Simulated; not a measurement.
Debugging a convergence test of the k-point mesh of ZrN, space group Fm-3m (unnamed code through its Python package).

The script, `run_kconv.py`:
```python
'''k-point test for ZrN.'''

import dft as az
from ase import Atoms
import matplotlib.pyplot as plt

params = {
    'functional': 'PBEsol',
    'occupations': 'fixed',
    'max_scf': 50,
}

atoms = Atoms(
    ['Zr', 'N'],
    scaled_positions=[
        (0.5, 0.5, 0.5),
        (0.0, 0.0, 0.0),
    ],
    cell=[
        (0.0, 2.3, 2.3),
        (2.3, 0.0, 2.3),
        (2.3, 2.3, 0.0),
    ],
    pbc=True,
)
cell = az.Crystal.from_ase(atoms)

base = (
    cell.calculation()
    .functional(params['functional'])
    .pseudopotentials('paw')
    .basis(19 * az.Ha)
    .occupations(params['occupations'])
    .scf(max_iterations=params['max_scf'])
)

rows = []
for value in [(3, 3, 3), (4, 4, 4), (5, 5, 5), (7, 7, 7), (8, 8, 8), (10, 10, 10)]:
    data = base.kpoints(*value).run(threads=1).report
    rows.append((value, data['free_energy_ev'] / len(data['lattice']['sites']), data['n_iterations'], data['n_kpoints']))

print('        mesh   F/atom (eV)    iterations      k-points')
for row in rows:
    print(f'{str(row[0]):>12s}  {row[1]:12.5f}  {row[2]:12d}  {row[3]:12d}')

# the last row is the reference
for row in rows[:-1]:
    shift = 1000 * (row[1] - rows[-1][1])
    print(f'{row[0]}: {shift:+.2f} meV/atom' + ('  (within 1 meV)' if abs(shift) < 1 else ''))
plt.figure(figsize=(4.5, 3))
plt.plot([str(row[0]) for row in rows], [1000 * (row[1] - rows[-1][1]) for row in rows], 'o-')
plt.xlabel('mesh')
plt.ylabel('F - F(last) (meV/atom)')
plt.tight_layout()
plt.savefig('kconv.png', dpi=100)
```

```console
$ python run_kconv.py
Traceback (most recent call last):
  File "run_kconv.py", line 39, in <module>
    data = base.kpoints(*value).run(threads=1).report
           ~~~~~~~~~~~~~~~~~~~~~~~~^^^^^^^^^^^
  ...
dft.RefusalError: inconsistent input (scf.occupations.method, magnetization): a σ = 0 step fill (method: fixed, or a smearing width below the step floor) cannot realise an odd electron count (17) without a locked total moment — the per-k integer fill puts the same N_el/2 bands in each spin channel; set magnetization.spin_polarized: true with magnetization.spin_locking.lock_magnetization: hard and an odd magnetization.initial_magnetization (the unpaired electron then fills one channel), or use a smearing method with a finite width, such as fermi_dirac
$ echo $?
1
```
(Library frames cut from the traceback.)

Find the fault and give the corrected script.

The fault: fixed occupations with an odd electron count and no spin, which leaves one band half filled. Mended:

```diff
--- before
+++ after
@@ -8,3 +8,3 @@
     'functional': 'PBEsol',
-    'occupations': 'fixed',
+    'width_ev': 0.05,
     'max_scf': 50,
@@ -32,3 +32,3 @@
     .basis(19 * az.Ha)
-    .occupations(params['occupations'])
+    .occupations(az.OccupationsMethod.COLD, width=params['width_ev'])
     .scf(max_iterations=params['max_scf'])
```

After the fix:

```console
$ python run_kconv.py
        mesh   F/atom (eV)    iterations      k-points
   (3, 3, 3)   -2255.38240             5             4
   (4, 4, 4)   -2255.46877             5             8
   (5, 5, 5)   -2255.48344             5            10
   (7, 7, 7)   -2255.47236             5            20
   (8, 8, 8)   -2255.47020             5            29
(10, 10, 10)   -2255.47836             5            47
(3, 3, 3): +95.97 meV/atom
(4, 4, 4): +9.59 meV/atom
(5, 5, 5): -5.08 meV/atom
(7, 7, 7): +6.00 meV/atom
(8, 8, 8): +8.16 meV/atom
```

What to keep in mind:
- The run is spin-unpolarised.
- Of the deposited cell: the entry's cell lengths or inner coordinates differ somewhat from later room-temperature determinations.
- The structure is a deposited one; some such entries were measured under pressure or heat, so a shift against it needn't be the functional's error alone.
- Shifts are counted from the finest mesh, which is itself no proven limit.
- Hardware and time: 3.8 s on 1 thread of Arm Neoverse V2, with other jobs on the host, peak memory 0.39 GiB.

(Lines on the test bed's own set-up are left out of the output.)
